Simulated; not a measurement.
**CuBiSeO at several levels of theory**

One geometry, relaxed with PBE, and single points on it; plane waves with PAW potentials, scalar-relativistic unless the row names spin-orbit coupling. Collinear spin, which adds to the cost, in r2SCAN, PBE+U (no moment survived); no spin polarisation in PBE, LDA. +U rows take U_eff Cu 4.00 eV on the d shells. Meshes are on the primitive cell of 8 atoms. Gaps are the least over mesh and band path; pressure is positive in compression. Smearing is Gaussian, 0.01 eV.

```cif
data_structure
_symmetry_space_group_name_H-M 'P 1'
_symmetry_Int_Tables_number 1
_cell_length_a 3.9537
_cell_length_b 3.9537
_cell_length_c 9.1051
_cell_angle_alpha 90.000
_cell_angle_beta 90.000
_cell_angle_gamma 90.000
_cell_volume 142.33
loop_
_atom_site_label
_atom_site_type_symbol
_atom_site_fract_x
_atom_site_fract_y
_atom_site_fract_z
_atom_site_occupancy
Cu1 Cu 0.00000 0.00000 0.50000 1
Cu2 Cu 0.50000 0.50000 0.50000 1
Bi1 Bi 0.00000 0.50000 0.86057 1
Bi2 Bi 0.50000 0.00000 0.13943 1
Se1 Se 0.50000 0.00000 0.67248 1
Se2 Se 0.00000 0.50000 0.32752 1
O1 O 0.50000 0.50000 0.00000 1
O2 O 0.00000 0.00000 0.00000 1
```

```csv
level,cutoff (eV),k mesh,gap (eV),pressure (GPa),rough cost with bands (core-min)
PBE,420,10×10×4,0.26,0.0,1.4
```

Problem. What do r2SCAN, PBE+U, LDA give on the same cell?

Solution.
```json
{"level": "r2SCAN", "cutoff (eV)": "500", "k mesh": "10×10×4", "gap (eV)": "0.53", "pressure (GPa)": "-2.9", "rough cost with bands (core-min)": "4"}
{"level": "PBE+U", "cutoff (eV)": "420", "k mesh": "10×10×4", "gap (eV)": "0.61", "pressure (GPa)": "0.5", "rough cost with bands (core-min)": "2.5"}
{"level": "LDA", "cutoff (eV)": "420", "k mesh": "10×10×4", "gap (eV)": "0.12", "pressure (GPa)": "-7.6", "rough cost with bands (core-min)": "1.3"}
```

Spin-orbit coupling is left out except in a row that names it, which matters for the bands of heavy elements.

Hardware for the timed runs behind this: 2 threads of AMD EPYC 9B45 (Zen 5). The hosts were shared, and the program was a development build.
